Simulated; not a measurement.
NiO2:

```
CELL_PARAMETERS angstrom
2.43770 -1.40705 0.00000
2.43770 1.40705 0.00000
-1.60732 0.00000 4.52531
ATOMIC_POSITIONS crystal
Ni 0.00000 0.00000 0.00000
O 0.26200 0.26200 0.76900
O 0.73800 0.73800 0.23100
```

Base run:

| Property | Result |
| --- | --- |
| Program | unnamed code |
| Functional | PBEsol |
| Potentials or basis | built-in PAW |
| Cutoff | 420 eV (not typed: the program's choice for these potentials) |
| k mesh | 11 × 11 × 6 |
| Occupations | fermi-dirac, width 0.05 eV |
| Spin | collinear spin, ferromagnetic start |
| Starting moments | [1.0, 0.0, 0.0] μB |

Its results: band gap on the k mesh 0.67 eV, indirect (least direct gap 0.82 eV); pressure -17.4 GPa; net moment 0.00 μB per cell; largest force 2.117 eV/Å.

Question: The run is repeated on the same cell with these changes: hubbard terms from none to Ni d U = 4 eV; hubbard projectors from none to ortho-atomic (the default). What comes out?

Answer: Band gap on the k mesh 1.03 eV, indirect (least direct gap 1.31 eV); pressure -16.8 GPa; net moment 0.00 μB per cell; largest force 1.990 eV/Å.

The U term pushes filled and empty states of the shell apart.

Caveats: the PAW data sets come from PBE, with cores solved anew for the run's functional, which leaves a small shift of forces and pressure; forces of over 1 eV/Å show positions far from the minimum, so gaps and moduli don't describe the material at rest; the starting moments weren't kept; the magnetic or orbital state may not be the lowest (some runs).

Wall times with 3 atoms in the input: PBEsol band structure, 41 s; PBEsol+U band structure, 72 s. They ran on 2 threads of AMD EPYC (Zen 3). Launch command: `dft run input.yaml --threads 2 --pin off --max-ram 5632MiB --backend cpu --events-out ev --progress --plain --runs-dir out`. This isn't a like-for-like benchmark. The hosts were shared, and the program was a development build.
